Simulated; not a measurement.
Bands of La

```xyz
4
Lattice="3.7963 0.0000 0.0000 -1.8982 3.2877 0.0000 0.0000 0.0000 12.0413" Properties=species:S:1:pos:R:3 pbc="T T T"
La    0.0000    0.0000    0.0000
La    0.0000    0.0000    6.0206
La    0.0000    2.1918    3.0103
La    1.8982    1.0959    9.0309
```

Atom numbers follow the list: La1, La2, La3, La4.

The cell is the one relaxed in the Materials Project (mp-26), not relaxed further here; entries there can be hypothetical.

Spin–orbit coupling is left out, though it moves levels of the heavy atoms by tenths of an eV or more.

The calculation used an electronic-structure code, DFT, r2SCAN, all-electron LAPW, scalar-relativistic.

Numerical set-up: a Γ-centred 11×11×3 k mesh, Fermi–Dirac smearing of 0.03 eV, basis error target 0.5 meV/atom, no spin polarisation.

Points in fractions of the reciprocal vectors of this cell: Γ (0, 0, 0), M (0.5, 0, 0), K (0.333, 0.333, 0), A (0, 0, 0.5), L (0.5, 0, 0.5), H (0.333, 0.333, 0.5). The path joins them by straight lines in the order Γ–M–K–Γ–A–L–H–A–L; legs that retrace an earlier one aren't tabulated. Energies are in eV from the Fermi level.

**Question.** List the levels at K between -20 and 1.5 eV.

**Answer.** -17.74, -17.63 (×2), -17.58 (×2), -17.42, -17.24 (×2), -17.16, -16.93 (×2), -16.80, -0.97 (×2), -0.58, -0.52 (×2), -0.06, 0.08 (×2), 0.93, 0.97 (×2), 1.03.

**Question.** List the levels at H between -20 and 1.5 eV.

**Answer.** -17.69 (×2), -17.62 (×2), -17.43 (×2), -17.35 (×2), -16.94 (×2), -16.91 (×2), -1.14 (×2), -0.33 (×2), -0.09 (×2), -0.08 (×2), 0.93 (×2), 0.94 (×2).

**Question.** List the levels at L between -20 and 1.5 eV.

**Answer.** -17.90 (×2), -17.80 (×2), -17.14 (×2), -17.07 (×2), -16.90 (×2), -16.81 (×2), -1.72 (×2), -1.41 (×2), -1.10 (×2), 0.80 (×2), 1.40 (×2).

**Question.** What is the band gap?

**Answer.** none: bands cross the Fermi level, a metal.

Cost: the run behind this (4 atoms in its input) took 2.2 min (wall time) on one thread (processor not recorded). The program was a development build.
